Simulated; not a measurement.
Runs of the program on MgS (Niningerite). It takes space group Fm-3m (No. 225, cubic). The conventional cell has a = 5.203 Å, b = 5.203 Å, c = 5.203 Å, α = 90.00°, β = 90.00°, γ = 90.00°. S (site symmetry m-3m) is surrounded by 6 Mg at 2.60 Å. Around Mg (site symmetry m-3m) lie 6 S at 2.60 Å.

```csv
task,level,potentials or basis,k mesh,cutoff (eV),basis error allowed,gap on the mesh (eV),pressure (GPa)
band structure,LDA,"all-electron LAPW, scalar-relativistic",9 × 9 × 9,184,0.001 eV/atom,2.69,-3.3
single point,PBE0,all-electron PAW datasets made for the crystal,6 × 6 × 6,220,-,(a),-0.4
single point,HSE06,all-electron PAW datasets made for the crystal,6 × 6 × 6,220,-,(b),-0.4
band structure,r2SCAN,"all-electron LAPW, scalar-relativistic",9 × 9 × 9,184,0.001 eV/atom,(c),0.0
band structure,PBEsol,"all-electron LAPW, scalar-relativistic",9 × 9 × 9,184,0.001 eV/atom,2.83,-1.0
```

Alike in all rows: no spin polarisation; cell as given; smearing fermi-dirac 0.05 eV.

Task: Estimate the missing entries.

Result: (a) 4.52; (b) 3.80; (c) 3.59.

Caveats: the mesh misses the band edges, which the band path finds closer together (some runs).

The runs don't all hold the same shells in valence.

Runs at the PBE level aren't shown here.

Wall times with 2 atoms in the input: PBEsol band structure, 4.2 s; LDA band structure, 4.2 s; r2SCAN band structure, 5.3 s; HSE06 single point, 41 s; PBE0 single point, 43 s. They ran on one thread of AMD EPYC 7R43 (Zen 3). The times give a sense of scale, and aren't a controlled comparison. The hosts were shared, and the program was a development build.
